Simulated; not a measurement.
Calculated 17O NMR of the central transition for SiO₂

Cell: a COD entry (perhaps calculated rather than measured), ions relaxed with PBE at fixed cell.

```
Si O
1.0
     7.09000    0.00000    0.00000
     0.00000    7.22000    0.00000
     0.00000    0.00000    7.30000
Si O
8 16
Direct
  0.50014 0.49964 0.46047
  0.99986 0.50036 0.96047
  0.49986 0.99964 0.03953
  0.00014 0.00036 0.53953
  0.70823 0.75035 0.74955
  0.79177 0.24965 0.24955
  0.29177 0.25035 0.75045
  0.20823 0.74965 0.25045
  0.57682 0.67010 0.58529
  0.92318 0.32990 0.08529
  0.42318 0.17010 0.91471
  0.07682 0.82990 0.41471
  0.16572 0.08022 0.67152
  0.33428 0.91978 0.17152
  0.83428 0.58022 0.82848
  0.66572 0.41978 0.32848
  0.07563 0.66999 0.08679
  0.42437 0.33001 0.58679
  0.92437 0.16999 0.41321
  0.57563 0.83001 0.91321
  0.66630 0.07890 0.17097
  0.83370 0.92110 0.67097
  0.33370 0.57890 0.32903
  0.16630 0.42110 0.82903
```

Atoms are numbered from 1 in the order listed; like atoms form one site, named after its first atom.

Method: Kohn–Sham DFT, PBE, plane waves and PAW (field gradients read without the response of the frozen cores, which leaves them typically 4 to 6 % off), scalar-relativistic, 420 eV cutoff, Γ-centred 3×3×3 k-points, Fermi–Dirac smearing 0.02 eV.

17O has I = 5/2 and Q = -25.58 mb (Pyykkö 2018); at 16.4 T its Larmor frequency is ν₀ = 94.7 MHz. Only the quadrupole interaction is simulated: positions count from each site's isotropic chemical shift, and J coupling is left out, as are shift anisotropy and dipolar coupling, which fast spinning averages.

Problem. What does the 17O spectrum (fast magic-angle spinning) show for each site?

Solution. 

| site | first shell | C_Q (MHz) | η | P_Q (MHz) | δ_QIS (ppm) | breadth (kHz) |
| --- | --- | --- | --- | --- | --- | --- |
| O9 | 2 Si at 1.62–1.63 Å, angle 151° | -6.42 | 0.09 | 6.42 | -27.6 | 5.76 |
| O13 | 2 Si at 1.62 Å, angle 151° | -6.41 | 0.12 | 6.43 | -27.7 | 5.81 |
| O21 | 2 Si at 1.62–1.63 Å, angle 151° | -6.41 | 0.12 | 6.42 | -27.6 | 5.81 |

δ_QIS = −(ν_Q²/30ν₀²)[I(I+1) − 3/4](1 + η²/3) × 10⁶ ppm with ν_Q = 3|C_Q|/[2I(2I−1)]; it falls as 1/B₀² in ppm, and the breadth as 1/B₀ in kHz.

At O9, O13 and O21 V_zz runs parallel to the line that joins its two neighbours (within 2°) in each case.

The relaxation (14 steps) took 4 min of wall time (4 min of CPU time) and 0.73 GiB at its peak, on 1 thread of Intel Xeon Platinum 8259CL CPU @ 2.50GHz (Skylake/Cascade Lake) (x86_64; 16 cores open to the job, memory cap 3.0 GiB, no GPU), a shared host with a load of 0.4 a core.
